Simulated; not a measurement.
**Density of states of ZnAg**

```yaml
crystal:
  lattice:
    - [3.15600, 0.00000, 0.00000]
    - [0.00000, 3.15600, 0.00000]
    - [0.00000, 0.00000, 3.15600]
  atoms:
    - { symbol: Zn, position: [0.50000, 0.50000, 0.50000] }
    - { symbol: Ag, position: [0.00000, 0.00000, 0.00000] }
```

The cell is COD entry 9008800, as deposited and not checked against the literature; nothing was relaxed.

Level of theory: DFT, PBE, all-electron LAPW, scalar-relativistic.

The runs use a Γ-centred 12×12×12 k mesh, Fermi–Dirac smearing of 0.03 eV, basis error target 0.25 meV/atom, no spin polarisation.

States per eV and cell, averaged over 0.6 eV, from -9.4 to 4.2 eV, with energies (bin centres) from the Fermi level; empty bins are left out. The partial columns, the largest 4 alone, are projections on Löwdin-orthogonalised atomic shells (those that the program's projection atoms carry: the occupied ones and, for some elements, an empty d or f shell; other empty shells have no column), summed over atoms of an element. Weights on diffuse s and p shells depend on that basis and aren't pure angular character.

```
E (eV)  total  Zn 3d  Ag 4d  Zn 4s  Ag 5s
  -9.2   0.07   0.00   0.00   0.03   0.04
  -8.6   0.20   0.01   0.00   0.09   0.10
  -8.0   2.26   1.53   0.24   0.25   0.23
  -7.4  13.99  12.74   0.89   0.19   0.13
  -6.8   1.44   0.96   0.15   0.18   0.14
  -6.2   2.13   0.47   1.14   0.37   0.14
  -5.6   3.80   0.31   3.25   0.06   0.13
  -5.0   5.51   0.31   5.00   0.05   0.08
  -4.4   4.95   0.23   4.50   0.11   0.08
  -3.8   0.87   0.02   0.62   0.13   0.08
  -3.2   0.38   0.01   0.14   0.12   0.07
  -2.6   0.37   0.01   0.11   0.10   0.09
  -2.0   0.59   0.01   0.15   0.11   0.22
  -1.4   0.66   0.01   0.10   0.11   0.21
  -0.8   0.62   0.01   0.07   0.11   0.17
  -0.2   0.54   0.01   0.05   0.10   0.13
   0.4   0.48   0.00   0.03   0.09   0.10
   1.0   0.39   0.00   0.02   0.08   0.07
   1.6   0.40   0.00   0.02   0.11   0.06
   2.2   0.60   0.00   0.04   0.21   0.11
   2.8   0.80   0.00   0.03   0.21   0.18
   3.4   0.74   0.00   0.02   0.14   0.16
   4.0   0.78   0.00   0.02   0.10   0.13
```

Where is the centre of the filled Zn 3d states between -14 eV and the top of the filled states?

-7.26 eV from the Fermi level.

Time and hardware: the run behind this (2 atoms in its input) took 16 s (wall time) on one thread (processor not recorded). The program was a development build.
